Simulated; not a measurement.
## ZrH: what symmetry allows forces and stress to be

```
Zr H
1.0
    -1.64391    1.64391    2.50440
     1.64391   -1.64391    2.50440
     1.64391    1.64391   -2.50440
Zr H
1 1
Cartesian
  0.0900 0.0000 0.0000
  0.0000 1.6439 1.2522
```

Method: DFT PBE, scalar-relativistic, plane waves, PAW.

Plane waves to 420 eV, a k mesh through Γ of 16×16×16 on the computed 2-atom cell and Gaussian smearing (0.10 eV); no spin polarisation.

This distorted cell has space group Cm, with 2 operations.

Without a calculation: in which directions can each atom feel a force?

A force must be left unchanged by every operation that keeps its atom in place, so it lies in the space that those operations leave fixed. Atoms that the group maps onto each other feel forces of one size.
| atom | site symmetry | operations at the site | equivalent to atom | allowed force (Cartesian) |
| --- | --- | --- | --- | --- |
| Zr1 | m | 2 | 1 | in the plane normal to (0.00, 1.00, 0.00) |
| H2 | m | 2 | 2 | in the plane normal to (0.00, 1.00, 0.00) |

That leaves 4 independent force components of 6, tied by 2 conditions that the forces sum to zero, so 2 remain. A relaxation in this cell that keeps the symmetry moves the atoms in these directions alone.

And the stress tensor?

It must be invariant under the point group, which leaves 4 independent components: yz, xy vanish.

Do the computed values obey this?

Yes. Forces (eV/Å):
```
Zr1 -0.406  0.000  0.069
H2   0.406  0.000 -0.069
```

Stress (GPa, compression positive, xx yy zz yz xz xy): -0.43 -1.03 -0.94 0.00 -2.48 0.00. The program imposes the same operations on density, forces and stress, so this confirms the analysis and is no independent test of the calculation.

The PBE single point behind this (2 atoms in its input) took 39 s of wall time on one thread (processor not recorded). The program was a development build.
